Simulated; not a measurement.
Runs of the program on GeSe. The structure is orthorhombic, space group Pnma (No. 62). The conventional cell has a = 10.790 Å, b = 3.820 Å, c = 4.380 Å, α = 90.00°, β = 90.00°, γ = 90.00°. Se (site symmetry m) is surrounded by 3 Ge at 2.54 to 2.58 Å. Ge (site symmetry m) is surrounded by 3 Se at 2.54 to 2.58 Å.

```tsv
task	level	potentials or basis	cell	k mesh	cutoff (eV)	points for each segment of the path	gap on the mesh (eV)	pressure (GPa)	relaxed volume (Å³/atom)	largest force (eV/Å)
relaxation of cell and atoms	BLYP+D4	built-in PAW	relaxed	3 × 7 × 6	420	-	(c)	0.0	25.70	-
relaxation of cell and atoms	PBEsol+D4	built-in PAW	relaxed	3 × 7 × 6	420	-	-	0.0	21.52	-
band structure	PBE	PseudoDojo standard (PBE files)	as given	3 × 7 × 6	1170	10	0.63	3.3	-	(b)
single point	PBE	built-in PAW	as given	5 × 12 × 11	420	-	0.68	(a)	-	0.25
```

Alike in all rows: no spin polarisation; smearing fermi-dirac 0.05 eV.

Q: Estimate the missing entries.

A: (a) 3.2; (b) 0.27; (c) 1.03.

Caveats: odd divisions of the mesh miss points on the zone boundary, where band edges often lie, so the gap on the mesh can be too wide (some runs); the plane-wave basis is chosen anew once the cell has moved, so the energies of steps on either side of that aren't comparable (some runs); the PAW data sets come from PBE, with cores solved anew for the run's functional, which leaves a small shift of forces and pressure (some runs); the volume moved by +14 % from the deposited cell, more than functionals usually miss (some runs).

A k mesh can miss the band edges, and the runs leave out spin-orbit coupling on Ge, Se.

Wall time of the runs with 8 atoms in the input: PBE single point, 18 s; PBEsol+D4 cell relaxation, 32 s; BLYP+D4 cell relaxation, 44 s; PBE band structure, 54 s. They ran on 2 threads of AMD EPYC 9B45 (Zen 5). Launch command: `dft run input.yaml --threads 2 --pin off --max-ram 5120MiB --backend cpu --events-out ev --progress --plain --runs-dir out`. Each time covers all that its run computed. The hosts were shared, so the times are rough. The program was a development build.
